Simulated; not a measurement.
Calculated with an electronic-structure code: ZnAu, vacancy hop by nudged elastic band

Launch command:

```bash
dft run input.yaml --threads 4 --pin off --max-ram 8192MiB --backend cpu --events-out ev --progress --plain --runs-dir out
```

input.yaml:

```yaml
crystal:
  lattice:
    - [6.355934, 0.0, 0.0]
    - [0.0, 6.355934, 0.0]
    - [0.0, 0.0, 6.355934]
  atoms:
    - { symbol: Au, position: [-0.00141776, -0.0010439, 0.00049648] }
    - { symbol: Zn, position: [0.24296819, 0.24813872, 0.25249273] }
    - { symbol: Au, position: [-0.00095658, -0.00479456, 0.49609357] }
    - { symbol: Zn, position: [0.25203121, 0.2547576, 0.75612735] }
    - { symbol: Au, position: [-0.00564397, 0.49710793, 0.00298326] }
    - { symbol: Zn, position: [0.25185698, 0.74767453, 0.24768654] }
    - { symbol: Au, position: [0.00180802, 0.49890173, 0.49964004] }
    - { symbol: Zn, position: [0.24876444, 0.75115758, 0.7532524] }
    - { symbol: Au, position: [0.50170964, -0.00191536, 0.00960532] }
    - { symbol: Zn, position: [0.74564762, 0.25524361, 0.25120197] }
    - { symbol: Au, position: [0.494747, -0.00293534, 0.50348329] }
    - { symbol: Zn, position: [0.74920762, 0.24779346, 0.7568901] }
    - { symbol: Au, position: [0.50091224, 0.50226183, 0.00580712] }
    - { symbol: Zn, position: [0.74893171, 0.74714511, 0.25037701] }
    - { symbol: Zn, position: [0.74822616, 0.75096767, 0.74915293] }
kpoints:
  mp_grid: { grid: [2, 2, 2] }
magnetization:
  spin_polarized: false
scf:
  occupations: { method: fermi_dirac, width: 0.1 }
hamiltonian:
  pseudopotentials: { kind: paw }
  xc: pbe
basis:
  ecutwfc: 420
neb:
  images: 5
  relax_end_points: true
  climbing: true
  f_tol: 0.05
  max_iterations: 40
  order_check: false
  final_atoms:
    - { symbol: Au, position: [-0.00141776, -0.0010439, 0.00049648] }
    - { symbol: Zn, position: [0.24296819, 0.24813872, 0.25249273] }
    - { symbol: Au, position: [-0.00095658, -0.00479456, 0.49609357] }
    - { symbol: Zn, position: [0.25203121, 0.2547576, 0.75612735] }
    - { symbol: Au, position: [-0.00564397, 0.49710793, 0.00298326] }
    - { symbol: Zn, position: [0.25185698, 0.74767453, 0.24768654] }
    - { symbol: Au, position: [0.50017752, 0.50287126, 0.49930766] }
    - { symbol: Zn, position: [0.24876444, 0.75115758, 0.7532524] }
    - { symbol: Au, position: [0.50170964, -0.00191536, 0.00960532] }
    - { symbol: Zn, position: [0.74564762, 0.25524361, 0.25120197] }
    - { symbol: Au, position: [0.494747, -0.00293534, 0.50348329] }
    - { symbol: Zn, position: [0.74920762, 0.24779346, 0.7568901] }
    - { symbol: Au, position: [0.50091224, 0.50226183, 0.00580712] }
    - { symbol: Zn, position: [0.74893171, 0.74714511, 0.25037701] }
    - { symbol: Zn, position: [0.74822616, 0.75096767, 0.74915293] }
```

Origin of the cell: a database entry, scaled a little.

The cell is 2×2×2 cells of ZnAu with one Au taken out; atom 7 (Au) hops into the empty site, 3.17 Å away before the end points are relaxed. All atoms were shaken by about 0.02 Å first.

Output (shortened):

```
SCF iter   1: F=—  HF=-118600.967325 eV  Δρ=3.46e-3  dr2=3.87e-2  defer=16
SCF iter   2: F=—  HF=-118600.972548 eV  Δρ=3.90e-3  dr2=4.33e-2  defer=16
SCF iter   3: F=—  HF=-118600.962072 eV  Δρ=7.74e-4  dr2=1.83e-3  defer=16
[… 2 lines left out …]
SCF iter   6: F=—  HF=-118600.961525 eV  Δρ=3.39e-5  dr2=2.07e-6  defer=16
SCF iter   7: F=—  HF=-118600.961524 eV  Δρ=7.07e-6  dr2=1.35e-7  defer=16
SCF iter   8: F=-118600.961524 eV  HF=-118600.961524 eV  Δρ=2.79e-6  dr2=3.49e-8
NEB iter   1: max|band force component| = 3.466e0 eV/Å  barrier→ = 3.5236 eV  barrier← = 3.5236 eV  Δτ_max = 0.2000 Å  (60 SCF iters)
NEB iter   2: max|band force component| = 7.848e-1 eV/Å  barrier→ = 1.2435 eV  barrier← = 1.2435 eV  Δτ_max = 0.1215 Å  (45 SCF iters)
NEB iter   3: max|band force component| = 3.286e-1 eV/Å  barrier→ = 0.8930 eV  barrier← = 0.8930 eV  CI = image 3  Δτ_max = 0.0803 Å  (43 SCF iters)
NEB iter   4: max|band force component| = 2.892e-1 eV/Å  barrier→ = 0.8319 eV  barrier← = 0.8319 eV  CI = image 3  Δτ_max = 0.0287 Å  (42 SCF iters)
NEB iter   5: max|band force component| = 1.111e-1 eV/Å  barrier→ = 0.8272 eV  barrier← = 0.8272 eV  CI = image 3  Δτ_max = 0.0159 Å  (37 SCF iters)
NEB iter   6: max|band force component| = 2.057e-2 eV/Å  barrier→ = 0.8260 eV  barrier← = 0.8260 eV  CI = image 3  Δτ_max = 0.0000 Å  (29 SCF iters)
--- NEB band (7 images, 6 band iterations, 256 SCF iterations, 48 more in tests of the images' electronic states and relaxations of end points) ---
  forward barrier  = 0.825986 eV
  backward barrier = 0.826003 eV
  lagrangian_above_aufbau_ev (what the smearing adds, to first order; not taken off the barriers): saddle image -0.071322 eV, end points -0.129103 and -0.129104 eV
  climbing image's point = of an order that was not read
  energies are F+E_penalty+E_count in eV, relative to image 0
  image     s (Å)  Δ vs image 0  max|band force component| (eV/Å)
      0    0.0000      0.000000                                 —
      1    0.6158      0.094741                          8.112e-3
      2    1.2316      0.502578                          2.037e-2
  *   3    1.8474      0.825986                          7.065e-3
      4    2.4682      0.498463                          2.057e-2
      5    3.0890      0.090681                          8.626e-3
      6    3.7099     -0.000016                                 —
```

The converged band:

| image | path over all atoms (Å) | ΔF (eV) | Au x | y | z (Å) |
| --- | --- | --- | --- | --- | --- |
| 0 | 0.00 | 0.000 | -0.01 | 3.17 | 3.20 |
| 1 | 0.62 | 0.095 | 0.39 | 3.17 | 3.19 |
| 2 | 1.23 | 0.503 | 0.96 | 3.18 | 3.19 |
| 3 | 1.85 | 0.826 | 1.58 | 3.18 | 3.19 |
| 4 | 2.47 | 0.498 | 2.20 | 3.18 | 3.19 |
| 5 | 3.09 | 0.091 | 2.78 | 3.18 | 3.19 |
| 6 | 3.71 | 0.000 | 3.17 | 3.18 | 3.19 |

Relaxed start, forces in eV/Å:

```xyz
15
Lattice="6.356 0.000 0.000 0.000 6.356 0.000 0.000 0.000 6.356" Properties=species:S:1:pos:R:3:forces:R:3 pbc="T T T" image=0
Au   -0.010   -0.003    0.014    0.000    0.000    0.001
Zn    1.622    1.629    1.645    0.001    0.000    0.001
Au   -0.008   -0.004    3.187    0.000    0.001    0.002
Zn    1.625    1.626    4.740   -0.001   -0.001    0.001
Au   -0.013    3.170    0.013    0.001    0.001    0.000
Zn    1.621    4.719    1.643    0.000    0.000    0.001
Au   -0.005    3.174    3.196   -0.001    0.000    0.000
Zn    1.622    4.723    4.743    0.000    0.000   -0.001
Au    3.176   -0.003    0.020   -0.001    0.000   -0.002
Zn    4.713    1.632    1.652    0.001   -0.001   -0.001
Au    3.166   -0.006    3.192    0.001    0.000   -0.001
Zn    4.714    1.626    4.736    0.000    0.001    0.000
Au    3.170    3.174    0.013    0.000    0.000    0.000
Zn    4.715    4.716    1.650    0.000    0.000    0.000
Zn    4.715    4.722    4.737    0.000    0.000    0.000
```

Highest image (3), forces in eV/Å:

```xyz
15
Lattice="6.356 0.000 0.000 0.000 6.356 0.000 0.000 0.000 6.356" Properties=species:S:1:pos:R:3:forces:R:3 pbc="T T T" image=3
Au   -0.228   -0.003    0.015   -0.006    0.000    0.000
Zn    1.580    1.395    1.413    0.000   -0.007   -0.007
Au   -0.045   -0.004    3.192   -0.004    0.000    0.000
Zn    1.580    1.394    4.973   -0.001   -0.007    0.007
Au   -0.045    3.174    0.014   -0.004    0.000    0.000
Zn    1.580    4.955    1.412    0.000    0.006   -0.006
Au    1.580    3.175    3.193    0.000    0.000   -0.001
Zn    1.580    4.956    4.974    0.000    0.007    0.007
Au    3.387   -0.003    0.015    0.007    0.000    0.000
Zn    4.757    1.763    1.781    0.000   -0.002   -0.002
Au    3.204   -0.004    3.193    0.005    0.000    0.000
Zn    4.758    1.762    4.605    0.000   -0.002    0.002
Au    3.204    3.175    0.014    0.005    0.000    0.000
Zn    4.758    4.587    1.780    0.000    0.002   -0.002
Zn    4.758    4.588    4.606    0.000    0.002    0.002
```

Relaxed end, forces in eV/Å:

```xyz
15
Lattice="6.356 0.000 0.000 0.000 6.356 0.000 0.000 0.000 6.356" Properties=species:S:1:pos:R:3:forces:R:3 pbc="T T T" image=6
Au   -0.006   -0.002    0.013   -0.001    0.000    0.002
Zn    1.535    1.632    1.647    0.001   -0.001   -0.001
Au   -0.008   -0.003    3.192    0.000    0.001    0.001
Zn    1.535    1.633    4.738    0.001    0.000    0.000
Au   -0.013    3.175    0.016    0.001    0.000    0.000
Zn    1.538    4.721    1.644   -0.001    0.000    0.001
Au    3.170    3.176    3.192   -0.001    0.000    0.000
Zn    1.535    4.719    4.739    0.000    0.000    0.000
Au    3.168   -0.002    0.016   -0.001    0.000   -0.001
Zn    4.800    1.627    1.648    0.000    0.000    0.000
Au    3.165   -0.002    3.196    0.001    0.000   -0.001
Zn    4.800    1.627    4.738    0.001    0.001    0.000
Au    3.171    3.175    0.014   -0.001   -0.001    0.000
Zn    4.799    4.724    1.647    0.000    0.000   -0.001
Zn    4.801    4.723    4.738    0.000    0.000    0.001
```

Barrier of this path: 0.83 eV forwards, 0.83 eV backwards, after 6 band iterations.

Caveats: no moments, though an odd count or open d shells may carry them; no spin-orbit coupling, though heavy elements are present; the k mesh is coarse if the cell is a metal; a small cell with a neutral vacancy and no spin, whose shape can make like sites unlike; the cell is held at a rescaled volume, and strain moves barriers; the hop was drawn among near neighbours and need not be the easiest path; few images and a loose tolerance, and neither the top nor the ends were tested for their order.

The run took 72 s on 4 threads of AMD EPYC 9R45 96-Core Processor (Zen 5) (shared host), peak memory 2 GiB, from the program's own first density.
